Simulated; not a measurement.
**ZrW2: equation of state with PBE**

The system is ZrW2.

```
W Zr
1.0
     0.00000    2.37021    6.97299
     1.62355    0.00000    6.97299
     1.62355    2.37021    0.00000
W Zr
2 1
Direct
  0.67491 0.67491 0.32509
  0.32509 0.32509 0.67491
  0.00000 0.00000 0.00000
```

The cell comes from a database or a generator and needn't be the stable form of this composition.

```json
{
 "Program": "unnamed code",
 "Task": "equation of state",
 "Functional": "PBE",
 "Potentials or basis": "built-in PAW",
 "Cutoff": "420 eV",
 "Density cutoff": "1680 eV",
 "k mesh": "10 × 10 × 10",
 "Occupations": "fermi-dirac, width 0.05 eV",
 "Spin": "no spin polarisation"
}
```

- Equilibrium volume: 17.79 Å³/atom
- Bulk modulus at fixed shape and positions: 206 GPa
- Pressure derivative of the bulk modulus: 4.0

Energy against volume, from the lowest point:
```
volume (Å³/atom)  energy (meV/atom)
          16.815              37.17
          17.173              14.10
          17.531               2.06
          17.889               0.00
          18.246               6.94
          18.604              22.04
          18.962              44.51
```

All runs of the series together: 44 s on 2 threads of Arm Neoverse V1, with other jobs on the host.

Caveat: the cell was scaled at fixed shape and fractional positions, which overstates the stiffness of a crystal with free parameters, most of all of layers and chains. Spin-orbit coupling is left out, which matters for the levels of W.
